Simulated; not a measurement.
A plane-wave DFT run (scalar-relativistic PAW potentials unless the input names others): input and command.

```yaml
crystal:
  lattice:
    - [2.8799338672, 0.0, 0.0]
    - [0.0, 2.8799338672, 0.0]
    - [0.0, 0.0, 25.1092623007]
  atoms:
    - { symbol: V, position: [0.5, 0.5, 0.3385204988] }
    - { symbol: "N", position: [0.0, 0.0, 0.3385204988] }
    - { symbol: V, position: [0.0, 0.0, 0.4196228722] }
    - { symbol: "N", position: [0.5, 0.5, 0.4196228722] }
    - { symbol: V, position: [0.5, 0.5, 0.5042346407] }
    - { symbol: "N", position: [0.0, 0.0, 0.5018466463] }
    - { symbol: V, position: [0.0, 0.0, 0.5773566382] }
    - { symbol: "N", position: [0.5, 0.5, 0.5875627085] }
    - { symbol: B, position: [0.5, 0.5, 0.6914092036] }
basis:
  ecutwfc: 420
kpoints:
  mp_grid: { grid: [10, 10, 1] }
hamiltonian:
  xc: pbesol
  hubbard: { sites: [{ species: "N", l: f, u_eff: 4.0 }] }
scf:
  occupations: { method: gaussian, width: 0.1 }
  max_iter: 50
output:
  forces: true
  eigenvalues: true
  stress: true
efield:
  axis: 3
  dipole_correction: true
  ramp_width: 0.04
```

```bash
dft run input.yaml --threads 2 --pin off --max-ram 5120MiB --backend cpu --events-out ev --progress --plain --runs-dir out
```

Problem. What will the program do with this input?

Solution. The program refuses it, because of a U on a shell that isn't there (hamiltonian.hubbard: not typed → {"sites": [{"species": "N", "l": "f", "u_eff": 4.0}]}). Without that key it is accepted.

Abridged log:
```
Error: inconsistent input (hamiltonian.hubbard.sites[].l, hamiltonian.hubbard.sites[].shell): the file of N doesn't list 4f, and it can't be added: PBE doesn't bind the shell 4f of the free atom, whose level lies at +1.14 eV. Type an atom or ion with it (hamiltonian.pseudopotentials.projection_atoms), take another file or name another shell
```

Cost: 1 run of about 0.005 core-minutes, on AMD EPYC 7R43 (Zen 3) (shared hosts).